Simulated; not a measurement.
# GeSe (Fm-3m): notebook

The runs below take GeSe through single point, relaxation of cell and atoms, with PBE, PBEsol.

Program: an electronic-structure code. These are calculated values, not measurements. Logs are shortened: lines on timing, memory, paths and dates and some standing lists are left out, and cuts for length are marked.

## 1. The structure

It takes space group Fm-3m (No. 225, cubic). The conventional cell has a = 5.617 Å, b = 5.617 Å, c = 5.617 Å, α = 90.00°, β = 90.00°, γ = 90.00°. Se (site symmetry m-3m) is surrounded by 6 Ge at 2.81 Å. Around Ge (site symmetry m-3m) lie 6 Se at 2.81 Å.

Measurements of this composition are mostly on another form, of space group No. 62.

## 2. Single point, PBE (strain = 0.0)

input.yaml

```yaml
crystal:
  lattice:
    - [0.0, 2.8084536552, 2.8084536552]
    - [2.8084536552, 0.0, 2.8084536552]
    - [2.8084536552, 2.8084536552, 0.0]
  atoms:
    - { symbol: Se, position: [0.5, 0.5, 0.5] }
    - { symbol: Ge, position: [0.0, 0.0, 0.0] }
kpoints:
  mp_grid: { grid: [8, 8, 8] }
scf:
  occupations: { method: fermi_dirac, width: 0.05 }
hamiltonian:
  xc: pbe
  pseudopotentials: { kind: all_electron, lapw: { basis_error: 0.001 } }
output:
  forces: true
  stress: true
  eigenvalues: true
```

Potentials or basis: all-electron LAPW, scalar-relativistic.

Run with:

```bash
dft run input.yaml --threads 1 --pin off --max-ram 3072MiB --backend cpu --events-out ev --progress --plain --runs-dir out
```

What it wrote:

```text
Warning: RAYON_NUM_THREADS=1 ignored (pool sized by the plan → 1); use --threads N
LAPW: plane waves up to 7.466 Å⁻¹, error target 1.0e-3 eV per atom; small_component_spin mean_spin; Ge in spheres of 1.428 Å, 22 of its electrons in bands, Dirac shells []; Se in spheres of 1.380 Å, 24 of its electrons in bands, Dirac shells [] (how accurate: hamiltonian.pseudopotentials.lapw.basis_error, Limitations)
Engine: dft, aarch64-unknown-linux-gnu
Pseudopotentials: kind: all_electron
Pseudopotential: Se, LAPW, valence charge 24, lapw/all_electron/scalar/gaussian/Se, Koelling and Harmon's equation, gaussian nucleus
Pseudopotential: Ge, LAPW, valence charge 22, lapw/all_electron/scalar/gaussian/Ge, Koelling and Harmon's equation, gaussian nucleus
Functional definition: PBE
  parameter kappa = 0.804
  parameter beta = 0.06672455060314922
  exchange = pbe_x(kappa = kappa, mu = beta*pi^2/3)
  correlation = pbe_c(beta = beta)
Crystal: 2 atoms, lattice volume = 44.303 Å³
Basis set: ecut = 212.36322683645287 eV, 331 PW (Γ), exchange–correlation at level 2
Bands: 28, of which v1, the nominal top of the filled ones, is band 23 counted from 1 (22 counted from 0)
Symmetry: 48 space group operations
Space group: Fm-3m (ITA 225), of the structure as read, at distance tolerance 3.5e-5 Å
k-points: 29 of 512
Non-local potential: Se, projectors of the file, none
Non-local potential: Ge, projectors of the file, none
Initial density: superposition of atomic densities (chi_scale 0.1, normalization cell, long waves kept (reshape's long-wave potential 0.00 eV rms))
Initial wavefunctions: plane waves of lowest kinetic energy (no species holds an atomic orbital)
Functional: x = pbe(κ = 0.804, μ = 0.2195149727645171), c = pbe(β = 0.06672455060314922)
iter 1 solved again at ethr=6.72e-4 eV; its pass at ethr=1.00e-1 eV (dr2=3.09e-1 eV) is discarded
SCF iter   1: F=—  HF=-123242.482942 eV  |F-HF|=—  |Δ(HF+E_count)|=         —  Δρ=1.94e-2  dr2=3.09e-1  ethr=6.72e-4  ⟨swp⟩=2.3  Hψ=5148  notcnv=0
preconditioner: auto → Kerker (q_TF=auto, 2.745 Å⁻¹)  [metal: Δε(μ)=0.067 eV  Ē_g=20.384 eV  σ=0.050 eV  W_gap=0.32  n_scr=14 (ndim 8)  ℏωp=24.9 eV  f_vac=0.029  D(μ)=0.14/eV (n_scr^D=0)]
SCF iter   2: F=—  HF=-123242.402775 eV  |F-HF|=—  |Δ(HF+E_count)|=   8.02e-2  Δρ=1.11e-2  dr2=9.97e-2  ethr=6.72e-4  ⟨swp⟩=2.0  Hψ=2552  notcnv=0
preconditioner: auto → none  [insulator: Δε(μ)=0.118 eV  Ē_g=20.586 eV  σ=0.050 eV  W_gap=0.53  n_scr=14 (ndim 8)  ℏωp=24.9 eV  f_vac=0.038  D(μ)=0.11/eV (n_scr^D=0)  ε∞_Penn≈2.5]
iter 3 solved again at ethr=4.35e-6 eV; its pass at ethr=2.17e-4 eV (dr2=2.00e-3 eV) is discarded
SCF iter   3: F=—  HF=-123242.394834 eV  |F-HF|=—  |Δ(HF+E_count)|=   7.94e-3  Δρ=2.46e-3  dr2=2.00e-3  ethr=4.35e-6  ⟨swp⟩=2.0  Hψ=4159  notcnv=0
SCF iter   4: F=—  HF=-123242.398557 eV  |F-HF|=—  |Δ(HF+E_count)|=   3.72e-3  Δρ=8.20e-4  dr2=3.43e-4  ethr=4.35e-6  ⟨swp⟩=2.9  Hψ=2497  notcnv=0
SCF iter   5: F=—  HF=-123242.397136 eV  |F-HF|=—  |Δ(HF+E_count)|=   1.42e-3  Δρ=4.23e-4  dr2=1.17e-4  ethr=7.46e-7  ⟨swp⟩=2.3  Hψ=2418  notcnv=0
SCF iter   6: F=—  HF=-123242.397139 eV  |F-HF|=—  |Δ(HF+E_count)|=   2.83e-6  Δρ=6.69e-5  dr2=3.04e-6  ethr=2.54e-7  ⟨swp⟩=2.0  Hψ=2409  notcnv=0
SCF iter   7: F=—  HF=-123242.397138 eV  |F-HF|=—  |Δ(HF+E_count)|=   4.90e-7  Δρ=1.35e-5  dr2=8.07e-8  ethr=6.61e-9  ⟨swp⟩=2.1  Hψ=2410  notcnv=0
SCF iter   8: F=-123242.397139 eV  HF=-123242.397139 eV  |F-HF|=7.93e-9  |Δ(HF+E_count)|=   1.01e-7  Δρ=2.86e-6  dr2=2.27e-9  ethr=1.75e-10  ⟨swp⟩=3.0  Hψ=2544  notcnv=0
SCF 1 converged in 8 iterations: F = -123242.397139 eV  dr2 = 2.27e-9
SCF converged after 8 iterations
Free energy (F): -123242.397139 eV
Harris-Foulkes:  -123242.397139 eV  (|F-HF|=7.93e-9)
Internal energy: -123242.396344 eV  (E = F + TS)
E sigma→0 (E₀):  -123242.396741 eV
Entropy (-TS):   -0.000794 eV (-0.397 meV/atom)
Fermi energy:    10.821695 eV
--- Per-component energies (eV) ---
  E_band       = -2602.622863
  E_kinetic    = 126008.178684
  E_xc         = -4564.908142
  E_electrostatic = -244685.666886  (all electrons and nuclei)
  E_smearing   = -0.000794  (= −TS)
  E_closure    = 0.000000  (closes the sum)
  E_atoms      = -123233.971925  (free atoms, spherical and without spin; not in F)
  Σ components = -123242.397139   (vs F -123242.397139, Δ=0.00e0)
  Basis errors (estimates in eV, not in F): energy 3.5e-4 per atom: plane waves 3.2e-4 (1.8e-4 summed), levels above the bands 7.7e-54, relativity 4.1e-8, radial functions 3.1e-5, core shells 7.3e-14; eigenvalues (radial functions only) 4.1e-6; not estimated: angular momenta, meshes, grids; target (lapw.basis_error) 1.0e-3; muffin-tin radii Ge 1.428 Å, Se 1.380 Å
--- Forces (eV/Å), atoms counted from 1 ---
  atom   1  Se     0.00000000    -0.00000000     0.00000000
  atom   2  Ge    -0.00000000     0.00000000     0.00000000
  max |Σ_I F_I| component: 8.63e-31 eV/Å
--- Stress (GPa, compression-positive) ---
        1.492304      -0.000000       0.000000
       -0.000000       1.492304      -0.000000
        0.000000      -0.000000       1.492304
  P = ⅓ Tr σ = 1.4923 GPa (14.923 kbar)
--- Band table (eV; the first three rows and the last of 29) ---
  k-point 0: bands = ["-197.6727", "-153.5642", "-137.1394", "-137.1394", "-137.1394", "-100.6957", "-100.6957", "-100.6957", "-37.3520", "-37.3520", "-37.3505", "-37.3505", "-37.3505", "-14.4451", "-14.4451", "-14.4435", "-14.4435", "-14.4435", "-4.1974", "5.2342", "8.4002", "8.4002", "8.4002", "14.8042", "14.8042", "14.8042", "16.7142", "16.7142"]
  k-point 1: bands = ["-197.6727", "-153.5642", "-137.1394", "-137.1394", "-137.1394", "-100.6957", "-100.6957", "-100.6957", "-37.3519", "-37.3519", "-37.3505", "-37.3505", "-37.3505", "-14.4454", "-14.4454", "-14.4433", "-14.4429", "-14.4429", "-4.0433", "4.4889", "8.4096", "8.4096", "8.8861", "14.0032", "14.0032", "14.0462", "16.7288", "17.1313"]
  k-point 2: bands = ["-197.6727", "-153.5642", "-137.1394", "-137.1394", "-137.1394", "-100.6958", "-100.6957", "-100.6957", "-37.3519", "-37.3519", "-37.3505", "-37.3504", "-37.3504", "-14.4465", "-14.4465", "-14.4430", "-14.4411", "-14.4411", "-3.6118", "3.0753", "8.4619", "8.4619", "9.6115", "12.7189", "12.7189", "12.7710", "17.2579", "18.2872"]
  k-point 28: bands = ["-197.6727", "-153.5642", "-137.1394", "-137.1394", "-137.1394", "-100.6958", "-100.6958", "-100.6957", "-37.3520", "-37.3518", "-37.3504", "-37.3504", "-37.3501", "-14.4521", "-14.4448", "-14.4413", "-14.4413", "-14.4365", "-2.3023", "2.3631", "5.2204", "5.2204", "9.7842", "11.8409", "16.2498", "16.2498", "17.9632", "17.9632"]
```

It took 8 s on 1 thread of Arm Neoverse V1, shared host; peak memory 0.28 GiB.

Results:

```
Free energy            : -123242.3971 eV
Pressure               : 1.5 GPa
Band gap on the k mesh : 0.14 eV, direct
```

Levels at points of the mesh, in eV from the valence-band top:
```csv
k point,band 21,band 22,band 23,band 24,band 25,band 26
"(0.00, 0.00, 0.00)",-2.35,-2.35,-2.35,4.05,4.05,4.05
"(0.00, 0.00, -0.50)",-2.11,-2.11,0.00,0.14,0.60,0.60
"(0.00, -0.50, -0.50)",-6.43,-4.21,-4.21,2.78,5.60,5.60
```

A k mesh can miss the band edges.

## 3. Relaxation of cell and atoms, PBEsol

Edit input.yaml of step 2 so:

```diff
@@ -9,3 +9,3 @@
 kpoints:
-  mp_grid: { grid: [8, 8, 8] }
+  mp_grid: { grid: [6, 6, 6] }
 scf:
@@ -13,3 +13,3 @@
 hamiltonian:
-  xc: pbe
+  xc: pbesol
   pseudopotentials: { kind: all_electron, lapw: { basis_error: 0.001 } }
@@ -18,2 +18,5 @@
   stress: true
-  eigenvalues: true
+relax:
+  f_tol: 0.005
+  max_steps: 60
+  cell: {}
```

Potentials or basis: all-electron LAPW, scalar-relativistic.

Run with:

```bash
dft run input.yaml --threads 1 --pin off --max-ram 3072MiB --backend cpu --events-out ev --progress --plain --runs-dir out
```

Wall time 16 s (1 thread of Arm Neoverse V1, shared host); peak memory 0.26 GiB.

It converged, with:

```yaml
Free_energy: -123156.1403 eV
Relaxed_volume: 21.45 Å³/atom
Relaxed_cell: a = 3.929 Å, b = 3.929 Å, c = 3.929 Å, α = 60.00°, β = 60.00°, γ = 60.00°
Space_group_after_relaxing_to_0.05_Å: Fm-3m (No. 225)
Energy_gained_by_relaxing: 4.6 meV/atom
Ionic_steps: 5
Pressure_after_relaxing: 0.0 GPa
```

The path:
```
step  energy change (eV)  largest force (eV/Å)  volume (Å³)
   1              0.0000                0.0000        44.30
   2             -0.0050                0.0000        42.01
   3             -0.0091                0.0000        42.96
   4             -0.0092                0.0000        42.90
   5             -0.0092                0.0000        42.90
```

Final structure:
```yaml
crystal:
  lattice:
    - [0.00000, 2.77856, 2.77856]
    - [2.77856, 0.00000, 2.77856]
    - [2.77856, 2.77856, 0.00000]
  atoms:
    - { symbol: Se, position: [0.50000, 0.50000, 0.50000] }
    - { symbol: Ge, position: [0.00000, 0.00000, 0.00000] }
```

## 4. Relaxation of cell and atoms, PBEsol, spin-orbit coupling, no magnetisation

Edit input.yaml of step 3 so:

```diff
@@ -15,2 +15,5 @@
   pseudopotentials: { kind: all_electron, lapw: { basis_error: 0.001 } }
+magnetization:
+  noncollinear: true
+  spin_orbit: true
 output:
```

Potentials or basis: all-electron LAPW, relativistic spinors.

Run with:

```bash
dft run input.yaml --threads 1 --pin off --max-ram 3072MiB --backend cpu --events-out ev --progress --plain --runs-dir out
```

What it wrote:

```text
Warning: RAYON_NUM_THREADS=1 ignored (pool sized by the plan → 1); use --threads N
The last accepted step is kept in <dir> (removed where the run ends without a failure and the disk answers)
LAPW: plane waves up to 7.791 Å⁻¹, error target 1.0e-3 eV per atom; Dirac's equation on spinors; Ge in spheres of 1.384 Å, 22 of its electrons in bands; Se in spheres of 1.341 Å, 24 of its electrons in bands (how accurate: hamiltonian.pseudopotentials.lapw.basis_error, Limitations)
[... 2 set-up lines as earlier in the session ...]
Pseudopotential: Se, LAPW, valence charge 24, lapw/all_electron/dirac/gaussian/Se, Dirac's equation, gaussian nucleus
Pseudopotential: Ge, LAPW, valence charge 22, lapw/all_electron/dirac/gaussian/Ge, Dirac's equation, gaussian nucleus
Functional definition: PBEsol
  exchange = pbesol_x
  correlation = pbesol_c
non-collinear run that drives no moment, with spin-orbit: no starting moment large enough to seed its density (crystal.atoms[].spin), no starting occupations that ask for one, no magnetisation constraint and no magnetic field, so the semilocal B_xc is pinned to zero
Crystal: 2 atoms, lattice volume = 44.303 Å³
Basis set: ecut = 231.25601111989823 eV, 339 PW (Γ), exchange–correlation at level 2
Bands: 56, of which v1, the nominal top of the filled ones, is band 46 counted from 1 (45 counted from 0)
Symmetry: 48 space group operations + 48 with time reversal
Magnetic group: BNS 225.117 (UNI 1619), of the structure as read, at distance tolerance 3.5e-5 Å
k-points: 16 of 216
[... 79 lines left out ...]
  Basis errors (estimates in eV, not in F): energy 3.6e-4 per atom: plane waves 3.4e-4 (2.0e-4 summed), levels above the bands 1.2e-52, relativity 1.2e-8, radial functions 1.7e-5, core shells 2.4e-13; eigenvalues (radial functions only) 2.8e-6; not estimated: angular momenta, meshes, grids; target (lapw.basis_error) 1.0e-3; muffin-tin radii Ge 1.369 Å, Se 1.326 Å
--- Forces (eV/Å), atoms counted from 1 ---
  atom   1  Se    -0.00000000     0.00000000     0.00000000
  atom   2  Ge    -0.00000000    -0.00000000     0.00000000
  max |Σ_I F_I| component: 7.67e-27 eV/Å
--- Stress (GPa, compression-positive) ---
       -0.003200      -0.000000      -0.000000
       -0.000000      -0.003200      -0.000000
       -0.000000      -0.000000      -0.003200
  P = ⅓ Tr σ = -0.0032 GPa (-0.032 kbar)
--- Relaxed structure (4 steps of the walk, 4 accepted, 1 SCFs on fresh bases) ---
  F+E_penalty+E_count = -123162.88685447 eV   max|allowed force component| = 3.164e-27 eV/Å   (the final SCF, on the basis selected at the relaxed cell)
  cell:  # Å, volume = 42.9090 Å³
    - [-4.13998977672767e-35, 2.778685310695198, 2.778685310695198]
    - [2.778685310695198, -4.394758378372447e-34, 2.778685310695198]
    - [2.778685310695198, 2.778685310695198, -9.553822561679258e-36]
  atoms:
    - { symbol: Se, position: [0.5, 0.5, 0.5] }
    - { symbol: Ge, position: [-4.28601052612778e-36, 6.429015834409676e-36, 1.3572366817581076e-35] }
```

It took 2 min on 1 thread of Arm Neoverse V1, shared host; peak memory 0.38 GiB.

Results:

```yaml
Free_energy: -123162.8869 eV
Relaxed_volume: 21.45 Å³/atom
Relaxed_cell: a = 3.930 Å, b = 3.930 Å, c = 3.930 Å, α = 60.00°, β = 60.00°, γ = 60.00°
Space_group_after_relaxing_to_0.05_Å: Fm-3m (No. 225)
Energy_gained_by_relaxing: 4.5 meV/atom
Ionic_steps: 5
Pressure_after_relaxing: 0.0 GPa
```

Step by step:
```tsv
step	energy change (eV)	largest force (eV/Å)	volume (Å³)
1	0.0000	0.0000	44.30
2	-0.0050	0.0000	42.01
3	-0.0091	0.0000	42.96
4	-0.0091	0.0000	42.91
5	-0.0091	0.0000	42.91
```

Final structure:
```
CELL_PARAMETERS angstrom
0.00000 2.77869 2.77869
2.77869 0.00000 2.77869
2.77869 2.77869 0.00000
ATOMIC_POSITIONS crystal
Se 0.50000 0.50000 0.50000
Ge 0.00000 0.00000 0.00000
```

## 5. The runs side by side

```csv
task,level,potentials or basis,spin,cell,k mesh,cutoff (eV),pressure (GPa),relaxed volume (Å³/atom)
single point,PBE,"all-electron LAPW, scalar-relativistic",off,strain = 0.0,8 × 8 × 8,212,1.5,-
relaxation of cell and atoms,PBEsol,"all-electron LAPW, scalar-relativistic",off,relaxed,6 × 6 × 6,-,0.0,21.45
relaxation of cell and atoms,PBEsol,"all-electron LAPW, relativistic spinors","SOC, no magnetisation",relaxed,6 × 6 × 6,-,0.0,21.45
```

Alike in all rows: smearing fermi-dirac 0.05 eV; basis error allowed 0.001 eV/atom.

Compare energies only between runs with the same functional and basis.
